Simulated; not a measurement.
**As: the effect of functional**

Crystal: As.

```xyz
4
Lattice="1.8128 -5.4631 0.0000 1.8128 5.4631 0.0000 0.0000 0.0000 4.4400" Properties=species:S:1:pos:R:3 pbc="T T T"
As    1.8128    1.2019    2.4864
As    1.8128   -4.2612    4.1736
As    1.8128   -1.2019    1.9536
As    1.8128    4.2612    0.2664
```

This isn't the form of As at room conditions, which is rhombohedral.

The cell isn't the ideal one: volume scaled by 0.98.

Alike in all runs:

* Program: an electronic-structure code
* Task: single point
* Potentials or basis: all-electron LAPW, scalar-relativistic
* Cutoff: 280 eV (chosen from the basis error)
* Basis error allowed: 0.002 eV/atom
* k mesh: 8 × 8 × 6
* Occupations: fermi-dirac, width 0.05 eV
* Spin: no spin polarisation

```tsv
functional	gap on the mesh (eV)	pressure (GPa)	largest force (eV/Å)
LDA	none	-0.5	0.13
PBEsol	?	?	?
r2SCAN	0.20	3.0	0.25
```

What does the run with functional PBEsol give?

gap on the mesh none; pressure 1.2 GPa; largest force 0.18 eV/Å.

A k mesh can miss the band edges.

A gap of «none» marks a metal or a gap under the smearing width.

Runs at the PBE level aren't shown here.

Wall time of the runs with 4 atoms in the input: r2SCAN single point, 52 s; LDA single point, 54 s; PBEsol single point, 59 s. They ran on 2 threads of Arm Neoverse V1. The times give a sense of scale, and aren't a controlled comparison. The hosts were shared, so the times are rough. The program was a development build.
